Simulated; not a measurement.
CoCl2:

```
Co Cl
1.0
     2.92315   -1.78261    0.00000
     2.92315    1.78261    0.00000
    -0.03467    0.00000    5.85152
Co Cl
1 2
Direct
  0.00000 0.00000 0.00000
  0.32144 0.32144 0.22126
  0.67856 0.67856 0.77874
```

The cell comes from a database or a generator and needn't be the stable form of this composition.

Program: an electronic-structure code. Alike in all runs: task single point; level PBE; potentials or basis built-in PAW; spin collinear, ferromagnetic start; cell as given; k mesh 7 × 7 × 4; cutoff (eV) 420; smearing fermi-dirac 0.05 eV.

Q: Order these runs on this cell by their pressure, lowest first.
A. fixed moment (μB) 2.5
B. fixed moment (μB) 3.0
C. fixed moment (μB) 2.0
D. fixed moment (μB) 0.5
E. fixed moment (μB) 4.0

A: D (-1.8 GPa), C (1.2 GPa), A (3.1 GPa), B (5.1 GPa), E (9.9 GPa).

Caveats: this functional lacks dispersion, which binds the layers, so the pressure and a relaxed spacing across them are unreliable; the total moment is fixed, so each spin has its own Fermi level; a cell with one magnetic atom can't hold antiferromagnetic order, which such compounds often take; the thresholds are loose for stress.

Cost: 5 timed runs behind this (PBE single point; inputs of 3 atoms) needed 3.4 to 6.2 s of wall time each (median 3.8 s), on 2 threads of Intel Xeon 6975P-C (Granite Rapids). The hosts were shared with other jobs. The program was a development build.
